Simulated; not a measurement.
**CaMnSi (P4/nmm)**

Level of theory: DFT r2SCAN, scalar-relativistic, plane waves, PAW.

Settings: cutoff 500 eV, Γ-centred mesh 8×8×6 on the computed 6-atom cell, Gaussian smearing of 0.10 eV; collinear spin from starting moments 0 0 4.03 4.03 0 0 μB.

The structure is relaxed at this level of theory with its symmetry kept. Whether it is the stable form of this composition wasn't checked.

Space group P4/nmm:1 (No. 129). a = 4.228 Å, b = 4.228 Å, c = 7.015 Å, α = 90.00°, β = 90.00°, γ = 90.00°
| atom | site | symmetry | x | y | z |
| --- | --- | --- | --- | --- | --- |
| Ca | 2c | 4mm | 0.5000 | 0.0000 | 0.1660 |
| Mn | 2b | -4m2 | 0.0000 | 0.0000 | 0.5000 |
| Si | 2c | 4mm | 0.5000 | 0.0000 | 0.7018 |

```json
{
  "Space group": "P4/nmm (No. 129)",
  "Volume per atom": "141.1 bohr³",
  "Formation energy from the elements' standard states (uncorrected)": "-0.462 eV/atom",
  "Generalised Kohn–Sham band gap": "none (metal)",
  "Density of states at the Fermi level": "3.46 states/eV per cell",
  "Löwdin character within 0.5 eV of the Fermi level": "Mn 3d 48 %, Si 3p 22 %, unprojected 22 %",
  "Bader charges (e)": "Ca (2 in the cell) 1.34, Mn (2 in the cell) 0.35, Si (2 in the cell) -1.68",
  "Total moment": "8.04 μB per cell",
  "Site moments (μB; atoms counted from 1 over the whole cell)": "Ca (atom 1) 0.07, Ca (atom 2) 0.07, Mn (atom 3) 3.66, Mn (atom 4) 3.66, Si (atom 5) -0.10, Si (atom 6) -0.10"
}
```

The state reached may not be the lowest one. The run saw a state lower than the one given here. Only parallel moments were tried here.

Only this magnetic start was tried.

Cost: 1 run of about 4.8 core-minutes, on Intel Xeon Platinum 8259CL (Skylake/Cascade Lake) (shared hosts).